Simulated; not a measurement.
Structure: a 7-atom cell of RbSrCO3F from a published structure, at its r2SCAN minimum. It is hexagonal, P-6m2 (No. 187); conventional cell a = 5.291 Å, c = 4.794 Å, 16.60 Å³ an atom. Around Rb lie 6 O at 2.98 Å and 3 F at 3.05 Å; around Sr lie 2 F at 2.40 Å and 6 O at 2.66 Å; around C lie 3 O at 1.29 Å; around O lie 1 C at 1.29 Å and 2 Sr at 2.66 Å and 2 Rb at 2.98 Å; around F lie 2 Sr at 2.40 Å and 3 Rb at 3.05 Å.

```cif
data_structure
_symmetry_space_group_name_H-M 'P 1'
_symmetry_Int_Tables_number 1
_cell_length_a 5.2908
_cell_length_b 5.2908
_cell_length_c 4.7942
_cell_angle_alpha 90.000
_cell_angle_beta 90.000
_cell_angle_gamma 120.000
_cell_volume 116.22
loop_
_atom_site_label
_atom_site_type_symbol
_atom_site_fract_x
_atom_site_fract_y
_atom_site_fract_z
_atom_site_occupancy
Rb1 Rb 0.33333 0.66667 0.00000 1
Sr1 Sr 0.66667 0.33333 0.50000 1
C1 C 0.00000 0.00000 0.50000 1
O1 O 0.14067 0.28134 0.50000 1
O2 O 0.14067 0.85933 0.50000 1
O3 O 0.71866 0.85933 0.50000 1
F1 F 0.66667 0.33333 0.00000 1
```

3 runs of the program on this cell differ in the functional (and in the settings that go with it). Levels are in eV from each run's valence top; v1 is the last filled band, c1 the first empty one.

Run A, mean stress 0.0 GPa (compression positive):

| point | v5 | v3 | v1 | c1 | c2 | c3 |
| --- | --- | --- | --- | --- | --- | --- |
| Γ | -1.39 | -1.36 | 0.00 | 4.77 | 6.77 | 7.30 |
| M | -2.34 | -1.44 | -0.49 | 6.26 | 6.45 | 7.60 |
| K | -2.26 | -1.39 | -0.58 | 6.26 | 6.28 | 8.24 |

Run B, mean stress -0.2 GPa (compression positive):

| point | v5 | v3 | v1 | c1 | c2 | c3 |
| --- | --- | --- | --- | --- | --- | --- |
| Γ | -1.37 | -1.28 | 0.00 | 5.96 | 8.15 | 8.57 |
| M | -2.41 | -1.33 | -0.51 | 7.53 | 7.79 | 8.86 |
| K | -2.32 | -1.28 | -0.59 | 7.55 | 7.57 | 9.41 |

Run C, mean stress -0.2 GPa (compression positive):

| point | v5 | v3 | v1 | c1 | c2 | c3 |
| --- | --- | --- | --- | --- | --- | --- |
| Γ | -1.37 | -1.29 | 0.00 | 6.72 | 8.94 | 9.35 |
| M | -2.43 | -1.33 | -0.52 | 8.31 | 8.57 | 9.64 |
| K | -2.34 | -1.28 | -0.60 | 8.33 | 8.35 | 10.18 |

Q: Match the runs to r2SCAN, HSE06, PBE0.

A: A is r2SCAN, B is HSE06, C is PBE0. In order of the gap: r2SCAN 4.77, HSE06 5.96, PBE0 6.72 eV.

No spin polarisation; the structure comes from an open crystallographic database, the properties from the calculation.

The program warns that its thresholds are loose for a hybrid's stress.

The meshes of the hybrids are coarse, so their gaps aren't converged to the digits shown.
